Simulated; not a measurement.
## In2Au under changes of volume

One of the cells (22.907 Å³/atom); the others are scaled copies at fixed shape and fractional positions:

```
Au In
1.0
     0.00000    3.25100    3.25100
     3.25100    0.00000    3.25100
     3.25100    3.25100    0.00000
Au In
1 2
Direct
  0.00000 0.00000 0.00000
  0.75000 0.75000 0.75000
  0.25000 0.25000 0.25000
```

| Item | Value |
| --- | --- |
| Program | unnamed code |
| Functional | PBE |
| Potentials or basis | built-in PAW |
| Cutoff | 420 eV (not typed: the program's choice for these potentials) |
| k mesh | 7 × 7 × 7 |
| Occupations | fermi-dirac, width 0.05 eV |
| Spin | no spin polarisation |

| volume (Å³/atom) | energy over the lowest point (meV/atom) | pressure (GPa) |
| --- | --- | --- |
| 21.532 | 109.31 | 12.0 |
| 21.990 | 78.52 | 9.8 |
| 22.448 | 53.82 | 7.8 |
| 22.907 | 34.50 | 6.0 |
| 23.365 | 19.41 | 4.6 |
| 23.823 | ? | ? |
| 24.281 | 0.00 | 2.1 |

Problem. What does the run at 23.823 Å³/atom give?

Solution. Energy over the lowest point 7.93 meV/atom; pressure 3.3 GPa.

Worked out: A Birch-Murnaghan fit of order 3 (a polynomial in V^(-2/3)) to the other rows has no minimum within the range. It gives 8.17 meV/atom at 23.823 Å³/atom, against the run's 7.93, and -dE/dV = 3.4 GPa, against 3.3.

Energies are extrapolated to zero smearing.

Timing: 7 timed runs behind this (PBE single point; inputs of 3 atoms) needed 2.8 to 5.5 s of wall time each (median 3.8 s), on one thread of Intel Xeon at 2.3 GHz. Launch command: `dft run input.yaml --threads 1 --pin off --max-ram 3584MiB --backend cpu --events-out ev --progress --plain --runs-dir out`. The hosts were shared, and the program was a development build.
